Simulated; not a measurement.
# ThPt2B2C (ThB2Pt2C-type): exact exchange against the cheap answer

One table from this session's results is given with a row withheld; the runs are named, their logs left out.

Program: an electronic-structure code. Level of theory: DFT at several levels, plane waves, PAW. These are calculated values, not measurements.

7 further runs of the same task are left out: 1 that didn't finish, 6 set aside as unsound or not needed.

## The system as given

It takes space group I4/mmm (No. 139, tetragonal). The conventional cell has a = 3.838 Å, b = 3.838 Å, c = 10.941 Å, α = 90.00°, β = 90.00°, γ = 90.00°. Around B (site symmetry 4mm) lie 1 C at 1.49 Å. Around C (site symmetry 4/mmm) lie 2 B at 1.49 Å. Pt (site symmetry -4m2) is surrounded by 4 B at 2.29 Å. Th (site symmetry 4/mmm) has 4 C at 2.71 Å and 8 B at 3.10 Å as nearest neighbours.

Coordinates:

```
CELL_PARAMETERS angstrom
-1.91916 1.91916 5.47030
1.91916 -1.91916 5.47030
1.91916 1.91916 -5.47030
ATOMIC_POSITIONS crystal
B 0.63635 0.63635 0.00000
B 0.36365 0.36365 0.00000
C 0.50000 0.50000 0.00000
Pt 0.25000 0.75000 0.50000
Pt 0.75000 0.25000 0.50000
Th 0.00000 0.00000 0.00000
```

An earlier run at PBE left this cell at 13.432 Å³/atom and 0.00 GPa (8×8×8 mesh), no gap.

The cell stays fixed from here on.

Levels to run, all on a 6×6×6 mesh: PBE; PBE0 form (fraction 0.2); PBE0 form (fraction 0.5); HSE06 form (fraction 0.5); LC-ωPBE. Hardware: 8 threads of Arm Neoverse V1, shared host.

Set-up of the first run:

Input file input.yaml:

```yaml
crystal:
  lattice:
    - [-1.9191580087, 1.9191580087, 5.4703002945]
    - [1.9191580087, -1.9191580087, 5.4703002945]
    - [1.9191580087, 1.9191580087, -5.4703002945]
  atoms:
    - { symbol: B, position: [0.6363542321, 0.6363542321, 0.0] }
    - { symbol: B, position: [0.3636457679, 0.3636457679, 0.0] }
    - { symbol: C, position: [0.5, 0.5, 0.0] }
    - { symbol: Pt, position: [0.25, 0.75, 0.5] }
    - { symbol: Pt, position: [0.75, 0.25, 0.5] }
    - { symbol: Th, position: [0.0, 0.0, 0.0] }
basis:
  ecutwfc: 420
  ecutrho_ratio: 4
kpoints:
  mp_grid: { grid: [6, 6, 6] }
hamiltonian:
  xc: pbe
scf:
  occupations: { method: gaussian, width: 0.05 }
output:
  forces: true
  stress: true
  eigenvalues: true
  populations: true
  hubbard: { sites: [{ species: Th, l: f }] }
  write_density: true
  write_potential: true
  elf: true
  volumetric_format: npy
```

On the command line:

```bash
$ dft run input.yaml --threads 8 --pin off --max-ram 12288MiB --backend cpu --events-out ev --progress --plain --runs-dir out
```

Steps of the session up to this table: PBE; PBE0 form (fraction 0.2); PBE0 form (fraction 0.5); HSE06 form (fraction 0.5); LC-ωPBE.

One table of the session follows, with a row left open; its other results are not shown here.

```
                    level  pressure (GPa)
                      PBE            -0.3
 PBE0 form (fraction 0.2)            -3.9
 PBE0 form (fraction 0.5)               ?
HSE06 form (fraction 0.5)            -8.5
                  LC-ωPBE            -8.2
```

Q: Estimate the row for PBE0 form (fraction 0.5) from the others.

The run gave: pressure (GPa): -8.1. In the column «pressure (GPa)» it lies between LC-ωPBE (-8.2) and PBE0 form (fraction 0.2) (-3.9).

Changes count from PBE. Times are on 8 threads of Arm Neoverse V1, shared host; the hybrid runs also made densities of states.

Caveats from the session: The pressure spans -8.5 to -0.3 GPa, negative where a level wants a smaller cell on this coarse mesh, whose own error is in all of them. «metal» means no gap on the mesh; bands that overlap can still move apart without opening one. Gaps are over this coarse mesh alone, and total energies of different levels can't be compared. Spin–orbit coupling is left out, though the cell holds Th; in elements this heavy it can shift levels and gaps by tenths of an eV. The program warned that the SCF threshold is loose for the stress of this hybrid run. For a metal under a hybrid functional this mesh is coarse. Warnings in the runs' records: stress exchange threshold loose, stress scf threshold loose, filled band counts differ across k points.

Cost: 6 timed runs behind this (inputs of 6 atoms) needed 1.4 s to 2.5 min of wall time each (median 45 s), on 8 threads of Arm Neoverse V1. For example: PBE single point, 1.4 s; PBE fixed-volume relaxation, 4.5 s; LC-wPBE single point, 2.5 min. Each time covers all that its run computed. The machines were shared with other jobs. The program was a development build.
